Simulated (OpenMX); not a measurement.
# CuI (P1) in OpenMX: tuning Weight

Aim: find the choice of Weight that runs CuI fastest, at LDA. This setting moves, with any that are tied to it; all else stays.

Everything below comes from runs of OpenMX 3.8.5. Logs are shortened: lines on timing, memory, paths and dates and some standing lists are left out, and cuts for length are marked.

## Step 1: The cell of the first run

The typed cell holds 4 atoms: a = 4.310 Å, b = 4.310 Å, c = 7.090 Å, α = 90.00°, β = 90.00°, γ = 120.00°.

The cell isn't the ideal one: atoms moved at random, drawn with an rms of 0.1 Å.

## Step 2: With Weight 0.001 0.05

CuI.dat

```
System.CurrrentDirectory             ./
System.Name                          CuI
DATA.PATH                            ./DFT_DATA13
level.of.stdout                      1
level.of.fileout                     0
Species.Number                       2
<Definition.of.Atomic.Species
  I   I7.0-s3p2d2            I_CA13
  Cu  Cu6.0H-s2p2d1          Cu_CA13H
Definition.of.Atomic.Species>

Atoms.Number                         4
Atoms.SpeciesAndCoordinates.Unit     FRAC
<Atoms.SpeciesAndCoordinates
    1  I     0.6611430000    0.3459420000    0.8837520000   3.500  3.500
    2  I     0.3501610000    0.6744040000    0.3895240000   3.500  3.500
    3  Cu    0.6748680000    0.3256090000    0.4876580000   9.500  9.500
    4  Cu    0.3530010000    0.6805790000    0.0057910000   9.500  9.500
Atoms.SpeciesAndCoordinates>

Atoms.UnitVectors.Unit               Ang
<Atoms.UnitVectors
     4.3100000000    0.0000000000    0.0000000000
    -2.1550000000    3.7325694903    0.0000000000
     0.0000000000    0.0000000000    7.0900000000
Atoms.UnitVectors>

scf.XcType                           LDA
scf.SpinPolarization                 off
scf.ElectronicTemperature            580.226
scf.energycutoff                     500.0
scf.maxIter                          100
scf.EigenvalueSolver                 band
scf.Kgrid                            5 5 3
scf.Mixing.Type                      rmm-diisk
scf.Init.Mixing.Weight               0.001
scf.Min.Mixing.Weight                0.001
scf.Max.Mixing.Weight                0.05
scf.Mixing.History                   25
scf.Mixing.StartPulay                8
scf.criterion                        1.0e-8
MD.Type                              nomd
```

Potentials or basis: OpenMX 2013 LDA set, I7.0-s3p2d2, Cu6.0H-s2p2d1, grid cutoff 500 Ry.

Launch:

```bash
$ openmx CuI.dat -nt 8 > CuI.std
```

CuI.out:

```text
Required cutoff energy (Ryd) for 3D-grids = 500.0000
      Used cutoff energy (Ryd) for 3D-grids = 495.9367, 495.9367, 506.7014
  Num. of grids of a-, b-, and c-axes = 50, 50, 96

  Num.Grid1.    50
  Num.Grid2.    50
  Num.Grid3.    96

  Cell_Volume =    769.711392356765 (Bohr^3)
  GridVol     =      0.003207130801 (Bohr^3)
  Cell vectors (bohr) of the grid cell (gtv)
    gtv_a =  0.162894380216,  0.000000000000,  0.000000000000
    gtv_b = -0.081447190108,  0.141070671400,  0.000000000000
    gtv_c =  0.000000000000,  0.000000000000,  0.139564138115
    |gtv_a| =  0.162894380216
    |gtv_b| =  0.162894380215
    |gtv_c| =  0.139564138115

***********************************************************

***********************************************************
                  SCF history at MD= 1
***********************************************************

   SCF=   1  NormRD=  1.000000000000  Uele= -64.281306767952
   SCF=   2  NormRD=  1.932842789108  Uele= -64.273395954661
   SCF=   3  NormRD=  1.929371584182  Uele= -64.266875890402
   SCF=   4  NormRD=  1.755178704425  Uele= -63.941656751101
   SCF=   5  NormRD=  1.595940575877  Uele= -63.647903742753
   SCF=   6  NormRD=  1.451102449295  Uele= -63.383224426819
   SCF=   7  NormRD=  1.320029102055  Uele= -63.145308564864
   SCF=   8  NormRD=  1.202006158095  Uele= -62.931937527116
   SCF=   9  NormRD=  0.356791790510  Uele= -61.104644878743
   SCF=  10  NormRD=  0.241980358455  Uele= -61.543621367846
[... 5 lines left out ...]
   SCF=  16  NormRD=  0.000728835378  Uele= -61.232056425756
   SCF=  17  NormRD=  0.000200659553  Uele= -61.232745964785
[... 183 lines left out ...]
                    Up spin      Down spin     Sum           Diff
      1    I      3.329714751  3.329714751   6.659429502   0.000000000
      2    I      3.295124561  3.295124561   6.590249123   0.000000000
      3   Cu      9.692563587  9.692563587  19.385127174   0.000000000
      4   Cu      9.682597101  9.682597101  19.365194201   0.000000000

 Sum of MulP: up   =    26.00000 down          =    26.00000
              total=    52.00000 ideal(neutral)=    52.00000

  Decomposed Mulliken populations

    1    I          Up spin      Down spin     Sum           Diff
            multiple
  s           0    0.935460490  0.935460490   1.870920980   0.000000000
   sum over m      0.935460490  0.935460490   1.870920980   0.000000000
  s           1    0.001885672  0.001885672   0.003771345   0.000000000
   sum over m      0.001885672  0.001885672   0.003771345   0.000000000
  s           2   -0.000761974 -0.000761974  -0.001523947   0.000000000
   sum over m     -0.000761974 -0.000761974  -0.001523947   0.000000000
   sum over m+mul  0.936584189  0.936584189   1.873168378   0.000000000
  px          0    0.779778725  0.779778725   1.559557449   0.000000000
  py          0    0.776271689  0.776271689   1.552543379   0.000000000
  pz          0    0.811793943  0.811793943   1.623587885   0.000000000
   sum over m      2.367844357  2.367844357   4.735688713   0.000000000
  px          1   -0.010793658 -0.010793658  -0.021587316   0.000000000
  py          1   -0.011024423 -0.011024423  -0.022048846   0.000000000
  pz          1   -0.009919794 -0.009919794  -0.019839587   0.000000000
[... 82 lines left out ...]
   sum over m      2.999132517  2.999132517   5.998265034   0.000000000
  px          1    0.126725063  0.126725063   0.253450126   0.000000000
  py          1    0.129260678  0.129260678   0.258521355   0.000000000
  pz          1    0.116894682  0.116894682   0.233789364   0.000000000
   sum over m      0.372880422  0.372880422   0.745760845   0.000000000
   sum over m+mul  3.372012939  3.372012939   6.744025878   0.000000000
  d3z^2-r^2   0    0.985478233  0.985478233   1.970956467   0.000000000
  dx^2-y^2    0    0.985145422  0.985145422   1.970290844   0.000000000
  dxy         0    0.984852761  0.984852761   1.969705522   0.000000000
  dxz         0    0.987276230  0.987276230   1.974552460   0.000000000
  dyz         0    0.987187429  0.987187429   1.974374857   0.000000000
   sum over m      4.929940075  4.929940075   9.859880149   0.000000000
   sum over m+mul  4.929940075  4.929940075   9.859880149   0.000000000

***********************************************************
       xyz-coordinates (Ang) and forces (Hartree/Bohr)
***********************************************************

<coordinates.forces
  4
    1     I     2.10402   1.29125   6.26580   0.007521036954 -0.001379619148 -0.003425613171
    2     I     0.05585   2.51726   2.76173  -0.001037242304 -0.004622656542 -0.007384733209
    3    Cu     2.20699   1.21536   3.45750  -0.000070050946  0.005474038513  0.007685342469
    4    Cu     0.05479   2.54031   0.04106  -0.006454844801  0.001193443336  0.003280534225
coordinates.forces>

***********************************************************
       Fractional coordinates of the final structure
***********************************************************

     1      I     0.66114300000000   0.34594200000000   0.88375200000000
     2      I     0.35016100000000   0.67440400000000   0.38952400000000
     3     Cu     0.67486800000000   0.32560900000000   0.48765800000000
     4     Cu     0.35300100000000   0.68057900000000   0.00579100000000
```

CuI.std:

```text
*******************************************************
 Welcome to OpenMX   Ver. 3.8.5
 Copyright (C), 2002-2014, T. Ozaki
 OpenMX comes with ABSOLUTELY NO WARRANTY.
 This is free software, and you are welcome to
 redistribute it under the constitution of the GNU-GPL.
*******************************************************
[... 217 lines left out ...]
  Uzs   =       0.000000000000
  Uzo   =       0.000000000000
  Uef   =       0.000000000000
  UvdW  =       0.000000000000
  Utot  =    -422.019937667216

*******************************************************
             MD or geometry opt. at MD = 1
*******************************************************

outputting data on grids to files...

The calculation was normally finished.
```

Run time: 33 s. Hardware: 8 threads of Arm Neoverse N1, host not shared; peak memory 2.1 GiB.

What came out:

| Quantity | Value |
| --- | --- |
| Free energy | -11483.7475 eV |
| Largest force | 0.485 eV/Å |
| Band gap on the k mesh | 1.23 eV, direct |

## Step 3: With Weight 0.01 0.1

Edit CuI.dat of step 2 so:

```diff
@@ -35,5 +35,5 @@
 scf.Mixing.Type                      rmm-diisk
-scf.Init.Mixing.Weight               0.001
+scf.Init.Mixing.Weight               0.01
 scf.Min.Mixing.Weight                0.001
-scf.Max.Mixing.Weight                0.05
+scf.Max.Mixing.Weight                0.1
 scf.Mixing.History                   25
```

Potentials or basis: OpenMX 2013 LDA set, I7.0-s3p2d2, Cu6.0H-s2p2d1, grid cutoff 500 Ry.

Launch:

```bash
$ openmx CuI.dat -nt 8 > CuI.std
```

It took 29 s on 8 threads of Arm Neoverse N1, host not shared; peak memory 2.1 GiB.

The run converged. Its results:

```
Free energy            : -11483.7475 eV
Largest force          : 0.485 eV/Å
Band gap on the k mesh : 1.23 eV, direct
```

## Step 4: With Weight 0.01 0.3

Edit CuI.dat of step 3 so:

```diff
@@ -37,3 +37,3 @@
 scf.Min.Mixing.Weight                0.001
-scf.Max.Mixing.Weight                0.1
+scf.Max.Mixing.Weight                0.3
 scf.Mixing.History                   25
```

Launch:

```bash
$ openmx CuI.dat -nt 8 > CuI.std
```

Wall time 27 s (8 threads of Arm Neoverse N1, host not shared); peak memory 2.1 GiB.

The run converged. Its results:

| Item | Value |
| --- | --- |
| Free energy | -11483.7475 eV |
| Largest force | 0.485 eV/Å |
| Band gap on the k mesh | 1.23 eV, direct |

## Step 5: With Weight 0.05 0.3

Edit CuI.dat of step 4 so:

```diff
@@ -35,3 +35,3 @@
 scf.Mixing.Type                      rmm-diisk
-scf.Init.Mixing.Weight               0.01
+scf.Init.Mixing.Weight               0.05
 scf.Min.Mixing.Weight                0.001
```

Launch:

```bash
$ openmx CuI.dat -nt 8 > CuI.std
```

Run time: 27 s. Hardware: 8 threads of Arm Neoverse N1, host not shared; peak memory 2.1 GiB.

Results (log left out):

* Free energy: -11483.7475 eV
* Largest force: 0.485 eV/Å
* Band gap on the k mesh: 1.23 eV, direct

## Step 6: With Weight 0.1 0.4

Edit CuI.dat of step 5 so:

```diff
@@ -35,5 +35,5 @@
 scf.Mixing.Type                      rmm-diisk
-scf.Init.Mixing.Weight               0.05
+scf.Init.Mixing.Weight               0.1
 scf.Min.Mixing.Weight                0.001
-scf.Max.Mixing.Weight                0.3
+scf.Max.Mixing.Weight                0.4
 scf.Mixing.History                   25
```

Potentials or basis: OpenMX 2013 LDA set, I7.0-s3p2d2, Cu6.0H-s2p2d1, grid cutoff 500 Ry.

Launch:

```bash
$ openmx CuI.dat -nt 8 > CuI.std
```

Run time: 25 s. Hardware: 8 threads of Arm Neoverse N1, host not shared; peak memory 2.1 GiB.

The run converged. Its results:

```
Free energy            : -11483.7475 eV
Largest force          : 0.485 eV/Å
Band gap on the k mesh : 1.23 eV, direct
```

## Step 7: With Weight 0.3 0.5

Edit CuI.dat of step 6 so:

```diff
@@ -35,5 +35,5 @@
 scf.Mixing.Type                      rmm-diisk
-scf.Init.Mixing.Weight               0.1
+scf.Init.Mixing.Weight               0.3
 scf.Min.Mixing.Weight                0.001
-scf.Max.Mixing.Weight                0.4
+scf.Max.Mixing.Weight                0.5
 scf.Mixing.History                   25
```

Launch:

```bash
$ openmx CuI.dat -nt 8 > CuI.std
```

Run time: 26 s. Hardware: 8 threads of Arm Neoverse N1, host not shared; peak memory 2.1 GiB.

The run converged. Its results:

- Free energy: -11483.7475 eV
- Largest force: 0.485 eV/Å
- Band gap on the k mesh: 1.23 eV, direct

## Step 8: With Weight 0.3 0.8

Edit CuI.dat of step 7 so:

```diff
@@ -37,3 +37,3 @@
 scf.Min.Mixing.Weight                0.001
-scf.Max.Mixing.Weight                0.5
+scf.Max.Mixing.Weight                0.8
 scf.Mixing.History                   25
```

Launch:

```bash
$ openmx CuI.dat -nt 8 > CuI.std
```

Wall time 25 s (8 threads of Arm Neoverse N1, host not shared); peak memory 2.1 GiB.

Results (log left out):

```yaml
Free_energy: -11483.7475 eV
Largest_force: 0.485 eV/Å
Band_gap_on_the_k_mesh: 1.23 eV, direct
```

## Step 9: The series at a glance

```
    Weight  energy less the last converged row (meV/atom)  SCF cycles  wall time (s)  peak memory (GiB)
0.001 0.05                                           0.00          25             33                2.1
  0.01 0.1                                           0.00          21             29                2.1
  0.01 0.3                                           0.00          19             27                2.1
  0.05 0.3                                           0.00          19             27                2.1
   0.1 0.4                                           0.00          17             25                2.1
   0.3 0.5                                           0.00          18             26                2.1
   0.3 0.8                                           0.00          17             25                2.1
```

Fastest here: 0.3 0.8 (25 s), level within noise with 0.01 0.1, 0.01 0.3, 0.05 0.3, 0.1 0.4, 0.3 0.5; slowest of those that converged: 0.001 0.05 (33 s). These are single runs, one after another on one machine, so differences under about a fifth mean little.

Caveats: spin-orbit coupling is left out, which moves the levels of the heavy elements; the basis of atomic orbitals isn't converged, which shifts pressures, moduli and gaps.
